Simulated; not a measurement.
# Property card for In2Se3

Theory: DFT r2SCAN, scalar-relativistic, plane waves, PAW.

Cutoff 500 eV; k points 10×10×4 on the computed 5-atom cell (Γ-centred); Gaussian smearing, width 0.02 eV; no spin polarisation.

The structure is relaxed at this level of theory with its symmetry kept. Whether it is the stable form of this composition wasn't checked.

Space group P-1 (No. 2). a = 3.973 Å, b = 3.973 Å, c = 9.867 Å, α = 89.84°, β = 89.92°, γ = 60.02°
```
atom site symmetry x y z
  In    2i         1  0.3332  0.3341  0.8106
  Se    1a        -1  0.0000  0.0000  0.0000
  Se    2i         1  0.3334  0.3315  0.3237
```

Q: Formation energy from the elements' standard states (uncorrected)?

A: -0.655 eV/atom.

Q: Generalised Kohn–Sham band gap?

A: 0.50 eV, indirect from (0.307, 0.156, 0.005) to U (the valley at U lies within 0.03 eV, so the order isn't resolved).

Q: Löwdin character of the top 1 eV of the valence band?

A: Se 4p 93 %.

Q: Löwdin character of the lowest 1 eV of the conduction band?

A: In 5s 40 %, Se 4p 37 %, In 5p 19 %.

Q: Electron masses at the edge by Cartesian direction of the standard setting (m_e; degenerate bands sorted by energy; no spin-orbit coupling)?

A: x: 0.29; y: 0.19; z: 0.43.

Q: Hole masses at the edge by Cartesian direction of the standard setting (m_e; degenerate bands sorted by energy; no spin-orbit coupling)?

A: x: 1.8; y: 0.84; z: 0.46.

Q: Bader charges (e)?

A: In (2 in the cell) 1.22, Se (1 in the cell) -0.97, Se (2 in the cell) -0.73.

Each cell of In2Se3 holds layers, and where no dispersion correction was added their binding is poorly described.

Time and hardware: 10 of the runs behind this took 20 s to 4.2 min of wall time each (median 2.5 min), on one thread of AMD EPYC 9R45 (Zen 5), where recorded. Of these: r2SCAN single point, 2.5 min; r2SCAN cell relaxation, 2.9 min; r2SCAN fixed-volume relaxation (4 runs), 2.6 to 4.2 min each. This isn't a like-for-like benchmark. Some hosts were shared, and the program was a development build.
